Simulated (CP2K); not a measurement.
Runs of CP2K 2026.2 on Ti2O. The structure is trigonal, space group P-3m1 (No. 164). The conventional cell has a = 2.919 Å, b = 2.919 Å, c = 4.713 Å, α = 90.00°, β = 90.00°, γ = 120.00°. Ti (site symmetry 3m) is surrounded by 3 O at 2.14 Å. Around O (site symmetry -3m) lie 6 Ti at 2.14 Å. 

| potentials or basis | quickstep method | MIXING ALPHA | ADDED_MOS | CUTOFF of the grids | gap on the mesh (eV) | pressure (GPa) | largest force (eV/Å) |
| --- | --- | --- | --- | --- | --- | --- | --- |
| POTENTIAL_UZH Ti GTH-PBE-q12, O GTH-PBE-q6; TZVP-MOLOPT-PBE-GTH basis | GPW | 0.4 | [18] | 700 Ry | none | 12.8 | (b) |
| all electrons (GAPW); pob-DZVP-rev2 basis | GAPW | 0.2 | [18] | 500 Ry | none | 8.5 | 1.13 |
| GTH_POTENTIALS Ti GTH-PBE-q12, O GTH-PBE-q6; TZVP-MOLOPT-SR-GTH, TZVP-MOLOPT-GTH basis | GPW | 0.4 | [18] | 700 Ry | none | 12.5 | 1.12 |
| POTENTIAL_UZH Ti GTH-PBE-q12, O GTH-PBE-q6; TZV2P-MOLOPT-PBE-GTH basis | GPW | 0.4 | [18] | 700 Ry | none | 12.8 | (c) |
| POTENTIAL_UZH Ti GTH-PBE-q12, O GTH-PBE-q6; ccGRB-D basis | GPW | 0.4 | [18] | 700 Ry | none | (a) | 1.05 |
| GTH_POTENTIALS Ti GTH-PBE-q12, O GTH-PBE-q6; DZVP-MOLOPT-SR-GTH basis | GPW | 0.4 | [18] | 700 Ry | none | 12.3 | 1.11 |
| GTH_POTENTIALS Ti GTH-PBE-q12, O GTH-PBE-q6; SZV-MOLOPT-SR-GTH basis | GPW | 0.4 | [9] | 700 Ry | none | 8.5 | 0.26 |
| POTENTIAL_UZH Ti GTH-PBE-q12, O GTH-PBE-q6; DZVP-MOLOPT-PBE-GTH basis | GPW | 0.4 | [18] | 700 Ry | none | 12.8 | 1.07 |

Alike in all rows: task single point; level PBE; no spin polarisation; cell as given; k mesh 10 × 10 × 6; smearing fermi-dirac 0.05 eV.

Q: Estimate the missing entries.

A: (a) 12.0; (b) 1.08; (c) 1.09.

Caveats: the basis of atomic orbitals isn't converged, which shifts pressures, moduli and gaps; semilocal functionals often make such compounds metallic where correlation or magnetic order opens a gap, which also shifts bond lengths; forces of over 1 eV/Å show positions far from the minimum, so gaps and moduli don't describe the material at rest (some runs); all-electron without relativistic terms, which shifts volumes and levels from the 3d row on (some runs); a minimal basis gives rough bond lengths, pressures and levels (some runs).

A gap of «none» marks a metal or a gap under the smearing width.

The runs don't all hold the same shells in valence.

Run times: 8 timed runs behind this (PBE single point; inputs of 3 atoms) took 49 s to 5.2 min of wall time each (median 3.4 min), on one thread of Intel Xeon Platinum 8259CL (Skylake/Cascade Lake). Launch command: `OMP_NUM_THREADS=1 cp2k.psmp -i ti2o_scf.inp -o ti2o_scf.out`. The hosts were shared with other jobs.
